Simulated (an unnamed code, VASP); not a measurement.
Given: the input of a run of the unnamed code on CsI.

Contents of input.yaml:

```yaml
crystal:
  lattice:
    - [4.5049802719, 0.0, 0.0]
    - [0.0, 4.5049802719, 0.0]
    - [0.0, 0.0, 4.5049802719]
  atoms:
    - { symbol: Cs, position: [0.0, 0.0, 0.0] }
    - { symbol: I, position: [0.5, 0.5, 0.5] }
hamiltonian:
  xc: pbe
  pseudopotentials: { kind: nc }
kpoints:
  mp_grid: { grid: [6, 6, 6] }
scf:
  occupations: { method: fermi_dirac, width: 0.05 }
output:
  forces: true
  stress: true
  eigenvalues: true
```

Potentials or basis: unnamed-code NC.

The run is started by

```sh
$ dft run input.yaml --threads 2 --pin off --max-ram 5120MiB --backend cpu --events-out ev --progress --plain --runs-dir out
```

Q: Set up the same calculation for VASP 6.6.1. Potentials there: VASP PAW PBE potentials, release 64 (Cs_sv, I).

A: As run (the cutoff follows the program's own potentials):

File INCAR:

```
ALGO = Normal ; EDIFF = 1E-7
ENCUT = 520 ; GGA = PE
ISIF = 2 ; ISMEAR = -1
LASPH = True ; LCHARG = False
LREAL = False ; LWAVE = False
NBANDS = 15 ; NELM = 80
PREC = Accurate ; SIGMA = 0.05
```

File KPOINTS:

```
k-points
0
Gamma
  6 6 6
```

Contents of POSCAR:

```
CsI
1.0
    4.5049802719      0.0000000000      0.0000000000
    0.0000000000      4.5049802719      0.0000000000
    0.0000000000      0.0000000000      4.5049802719
Cs I
1 1
Direct
    0.0000000000      0.0000000000      0.0000000000
    0.5000000000      0.5000000000      0.5000000000
```

Potentials or basis: VASP PAW PBE potentials, release 64 (Cs_sv, I).

The run is started by

```sh
$ cat potpaw_PBE.64/Cs_sv/POTCAR potpaw_PBE.64/I/POTCAR > POTCAR
$ mpirun -np 1 vasp_std > vasp.out
```

Both were run:

|  | VASP | unnamed code | unnamed code less VASP |
| --- | --- | --- | --- |
| gap on the k mesh at the Fermi level (eV) | 4.02 | 4.03 | +0.011 |
| least direct gap on the mesh (eV) | 4.10 | 4.10 | +0.007 |
| pressure (GPa) | 1.4 | 1.4 | -0.04 |

Caveats: spin-orbit coupling is left out, which moves the levels of the heavy elements. A k mesh can miss the band edges.

How long it took:

|  | unnamed code | VASP |
| --- | --- | --- |
| wall time | 2.3 s | not given |
| run on | 2 threads | 1 core |
| processor | Arm Neoverse V2 | Intel Xeon Platinum 8488C (Sapphire Rapids) |
| launch command | `dft run input.yaml --threads 2 --pin off --max-ram 5120MiB --backend cpu --events-out ev --progress --plain --runs-dir out` | `mpirun -np 1 vasp_std > vasp.out` |

Each run was timed once on a shared host, so it is rough. A run may also have computed things that aren't shown. The unnamed code was a development build. These times show the scale of the cost.
